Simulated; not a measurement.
ZnSiO₃: ⁶⁷Zn nuclear quadrupole resonance

Cell: a computed structure from the Materials Project (it need not be an observed phase), taken as it stands.

Space group Ibam (No. 72); a = 9.4777, b = 10.3834, c = 5.5238 Å.

| site | Wyckoff | site symmetry | x | y | z |
| --- | --- | --- | --- | --- | --- |
| Zn | 8g | .2. | 0.0000 | 0.2908 | 0.2500 |
| Si | 8j | ..m | 0.2196 | 0.9191 | 0.5000 |
| O9 | 8f | 2.. | 0.1871 | 0.0000 | 0.2500 |
| O13 | 8j | ..m | 0.1138 | 0.2052 | 0.0000 |
| O17 | 8j | ..m | 0.3865 | 0.1216 | 0.0000 |

One atom of each set is listed; the run and its k-mesh use a cell of 20 atoms with edges of 7.55, 7.55, 7.55 Å.

The numbers come from a DFT calculation (PBE, plane waves and PAW, scalar-relativistic, 420 eV cutoff, Γ-centred 5×5×5 k-points, Fermi–Dirac smearing 0.02 eV).

⁶⁷Zn: I = 5/2, Q = 122.0 mb (year-2017 value). Static lattice, zero field.

(1) Predict the zero-field ⁶⁷Zn lines of each site.

## Answers

(1) For I = 5/2 and η = 0 the lines are 3|C_Q|/20 and twice that; η pulls their ratio below 2. At large η the states mix, and weaker lines appear at sums of the main ones; lines under 5 % of the strongest are left out.

```json
{"site": "Zn", "atoms": "4", "V_zz (10²¹ V/m²)": "4.39", "C_Q (MHz)": "13.0", "η": "0.69", "line frequencies (MHz)": "2.77, 3.61, 6.38"}
```

Run time: the run behind this (20 atoms in its input) took 77 s of wall time on one thread of Arm Neoverse V1. Launch command: `dft run input.yaml --threads 1 --pin off --max-ram 2560MiB --backend cpu --events-out ev --progress --plain --runs-dir out`. The host was shared, and the program was a development build.
